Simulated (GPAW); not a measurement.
The system is HfS2.

```
Hf S
1.0
     3.63966    0.00000    0.00000
    -1.81983    3.15204    0.00000
     0.00000    0.00000    6.05556
Hf S
1 2
Cartesian
  0.0000 0.0000 0.0000
  0.0000 2.1014 1.4294
  1.8198 1.0507 4.6262
```

The cell is a database's computed one.

| Property | Result |
| --- | --- |
| Program | GPAW 26.7.0 |
| Task | relaxation of cell and atoms |
| Functional | LDA |
| Potentials or basis | the program's PAW data sets (release 1.2.1) made for this functional |
| Cutoff | 600 eV |
| Basis | pw |
| k mesh | 6 × 6 × 3 |
| Occupations | fermi-dirac, width 0.05 eV |
| Spin | no spin polarisation |

At the start: pressure -3.9 GPa; volume 23.16 Å³/atom.

Q: Where does the relaxation end?

A: Over 10 steps the energy falls by 20.5 meV/atom and the volume is 20.79 Å³/atom (-10.2 %); space group P-3m1 (No. 164, to 0.05 Å).

The path:
```
step  energy change (eV)  largest force (eV/Å)  pressure (GPa)  volume (Å³)
   1              0.0000                0.2139           -3.86        69.47
   2             -0.0129                0.0863           -2.95        68.92
   3             -0.0293                0.2655           -0.26        67.29
   4             -0.0313                0.2564           -0.18        67.11
   5             -0.0425                0.0338           -0.10        65.56
   6             -0.0430                0.0282           -0.17        65.56
   7             -0.0540                0.0744           -1.22        64.68
   8             -0.0591                0.1022           -1.17        63.24
   9             -0.0610                0.0476           -0.49        62.56
  10             -0.0614                0.0054            0.03        62.38
```

Final structure:
```
Hf S
1.0
     3.56286    0.00000    0.00000
    -1.78143    3.08552    0.00000
     0.00000    0.00000    5.67402
Hf S
1 2
Cartesian
  0.0000 0.0000 0.0000
  0.0000 2.0570 1.4426
  1.7814 1.0285 4.2314
```

Caveat: the real-space grid changes only in steps as the cell moves.

Time and hardware: the LDA cell relaxation behind this (3 atoms in its input) took 2.9 min of wall time on one thread of Intel Xeon Platinum 8375C (Ice Lake). The host was shared, so the time is rough.
